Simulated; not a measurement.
The system is TiTe.

```
CELL_PARAMETERS angstrom
3.84200 0.00000 0.00000
-1.92100 3.32727 0.00000
0.00000 0.00000 6.40300
ATOMIC_POSITIONS crystal
Te 0.66667 0.33333 0.75000
Te 0.33333 0.66667 0.25000
Ti 0.00000 0.00000 0.50000
Ti 0.00000 0.00000 0.00000
```

Base run:

| Property | Result |
| --- | --- |
| Program | unnamed code |
| Functional | RPBE |
| Potentials or basis | built-in PAW |
| Cutoff | 420 eV (not typed: the program's choice for these potentials) |
| k mesh | 6 × 6 × 3 |
| Occupations | gaussian, width 0.1 eV |
| Spin | spin-orbit coupling, no magnetisation |

Its results: band gap on the k mesh none (metal or under the smearing width); pressure 10.3 GPa.

Question: The run is repeated on the same cell with these changes: functional from RPBE to PBEsol; occupations from gaussian, width 0.1 eV to fermi-dirac, width 0.05 eV. What comes out?

Answer: Band gap on the k mesh none (metal or under the smearing width); pressure 3.3 GPa.

Caveats: the PAW data sets come from PBE, with cores solved anew for the run's functional, which leaves a small shift of forces and pressure.

Wall-clock times with 4 atoms in the input: RPBE single point with spin-orbit coupling, 8.6 s; PBEsol band structure with spin-orbit coupling, 47 s. They ran on 2 threads of Intel Xeon Platinum 8175M (Skylake/Cascade Lake). Each time covers all that its run computed. The hosts were shared, and the program was a development build.
